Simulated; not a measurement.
**A run on WS₂ that went wrong**

Someone meant to compute WS₂ with PBE, plane waves and PAW and wrote this input.

```yaml
crystal:
  lattice:
    - [3.1829541699, 0.0, 0.0]
    - [-1.591477085, 2.7565191702, 0.0]
    - [0.0, 0.0, 28.53221786]
  atoms:
    - { symbol: W, position: [0.6490815415, 0.3349184365, 0.6589404038] }
    - { symbol: W, position: [0.315844616, 0.6608968912, 0.8747937005] }
    - { symbol: W, position: [0.2437926705, 0.6422324685, 0.4359209929] }
    - { symbol: S, position: [0.6722777202, 0.3074834636, 0.9427882806] }
    - { symbol: S, position: [0.7139993932, 0.3994470111, 0.4908740332] }
    - { symbol: S, position: [0.3642626141, 0.6964394408, 0.7170972545] }
    - { symbol: S, position: [0.6915203788, 0.3642204479, 0.8295980446] }
    - { symbol: S, position: [0.6483877304, 0.2100310315, 0.3706022345] }
    - { symbol: S, position: [0.3547522944, 0.6753132593, 0.5999652305] }
basis:
  ecutwfc: 420
kpoints:
  mp_grid: { grid: [6, 6, 1] }
hamiltonian:
  xc: pbe
scf:
  occupations: { method: gaussian, width: 0.02 }
output:
  forces: true
  stress: true
  eigenvalues: true
relax:
  adjacent_minimum: "off"
  f_tol: 0.005
  max_steps: 3
  cell: { stress_tol: 0.05 }
```

Command:

```bash
dft run input.yaml --threads 2 --pin off --max-ram 5120MiB --backend cpu --events-out ev --progress --plain --runs-dir out
```

Output, shortened (HF is the Harris–Foulkes energy, dr2 the density residual in eV):

```text
Basis set: ecut = 420 eV, 4931 PW (Γ), exchange–correlation on 48×48×384 points (8 copies of the dense FFT grid, shifted against one another)
Bands: 48, of which v1, the nominal top of the filled ones, is band 39 counted from 1 (38 counted from 0)
Symmetry: 1 space group operations
Space group: P1 (ITA 1), of the structure as read, at distance tolerance 6.3e-5 Å
k-points: 20 of 36 (time reversal used)
Initial density: superposition of atomic densities, corrected by the library's trained network
SCF iter   1: HF=-36570.466837 eV  Δρ=5.15e-3  dr2=3.63e-1
SCF iter   2: HF=-36570.553747 eV  Δρ=7.51e-3  dr2=1.58e0  recentre
SCF iter   3: HF=-36570.455584 eV  Δρ=2.87e-3  dr2=2.02e-1
SCF iter   4: HF=-36570.453156 eV  Δρ=1.65e-3  dr2=9.17e-2
   ...
SCF 1 converged in 12 iterations: F = -36570.447325 eV  dr2 = 4.10e-8
relax step   1: F+E_penalty+E_count = -36570.44732499 eV  Δ(F+E_penalty+E_count) = +0.000e0 eV  max|allowed force component| = 8.675e0 eV/Å  Δτ_max = 0.0000 Å  P = -0.478 GPa  Ω = 250.338 Å³  (12 SCF iters, dr2 threshold 1.00e-7 eV, accepted)
Crystal: 9 atoms, lattice volume = 246.907 Å³
Basis set: ecut = 420 eV, 4853 PW (Γ), exchange–correlation on 48×48×384 points (8 copies of the dense FFT grid, shifted against one another)
Initial density: handed on by an earlier stage of this run
SCF 2 converged in 9 iterations: F = -36573.644110 eV  dr2 = 2.46e-7
relax step   2: F+E_penalty+E_count = -36573.64411020 eV  Δ(F+E_penalty+E_count) = -3.197e0 eV  max|allowed force component| = 2.168e0 eV/Å  Δτ_max = 0.1947 Å  P = -0.332 GPa  Ω = 246.907 Å³  energy of the carried Pulay correction = +3.751e-4 eV  (9 SCF iters, dr2 threshold 9.00e-7 eV, accepted)
Crystal: 9 atoms, lattice volume = 250.099 Å³
Basis set: ecut = 420 eV, 4921 PW (Γ), exchange–correlation on 48×48×384 points (8 copies of the dense FFT grid, shifted against one another)
SCF iter  11: HF=-36574.238966 eV  Δρ=4.90e-7  dr2=3.00e-9
SCF iter  12: HF=-36574.238966 eV  Δρ=1.48e-7  dr2=2.29e-10
SCF iter  13: F=-36574.238966 eV  HF=-36574.238966 eV  Δρ=5.23e-8  dr2=1.55e-11
SCF 3 converged in 13 iterations: F = -36574.238966 eV  dr2 = 1.55e-11
relax step   3: F+E_penalty+E_count = -36574.23896589 eV  Δ(F+E_penalty+E_count) = -5.949e-1 eV  max|allowed force component| = 5.358e-1 eV/Å  Δτ_max = 0.2000 Å  P = +0.140 GPa  Ω = 250.099 Å³  energy of the carried Pulay correction = +2.599e-5 eV  (13 SCF iters, accepted)
Step failed. What follows is not a result of the run: it is the report of the last solve that finished, which converged after 13 SCF iterations.
Free energy (F): -36574.238966 eV
E sigma→0 (E₀):  -36574.238966 eV
Fermi energy:    6.109027 eV
--- Forces (eV/Å), atoms counted from 1 ---
  atom   1  W      0.09486782     0.03757006    -0.00580639
  atom   2  W      0.16952101     0.01673242     0.25132794
  atom   3  W      0.53576844     0.07447643    -0.16002468
  atom   4  S     -0.08039152     0.16333722    -0.02607432
  atom   5  S     -0.27878054    -0.34721139    -0.18523014
  atom   6  S     -0.04208680    -0.04254316    -0.11980178
  atom   7  S     -0.08935275    -0.17527193    -0.14162973
  atom   8  S     -0.25400555     0.27352962     0.26540621
  atom   9  S     -0.05554011    -0.00061920     0.12183522
--- Stress (GPa, compression-positive) ---
        0.227485       0.193771      -0.015743
        0.193771       0.072572      -0.315529
       -0.015743      -0.315529       0.067794
  P = ⅓ Tr σ = 0.1226 GPa (1.226 kbar)
```

Problem. Name the fault and the cure.

Solution. The fault is a relaxation cut at too few steps. Forces or stress still stood over their tolerances at the last step allowed. The cure is more steps.

The change to the input:

```diff
 relax:
-  max_steps: 3
+  max_steps: 100
```

With the mended input the run converges and gives a pressure of 0.01 GPa, a largest force of 0.001 eV/Å.

Time of the mended run: 10 min on 2 threads of Intel(R) Xeon(R) Processor @ 2.50GHz (Skylake/Cascade Lake) (shared host), peak memory 0.61 GiB.

This form isn't the usual stable structure of the compound.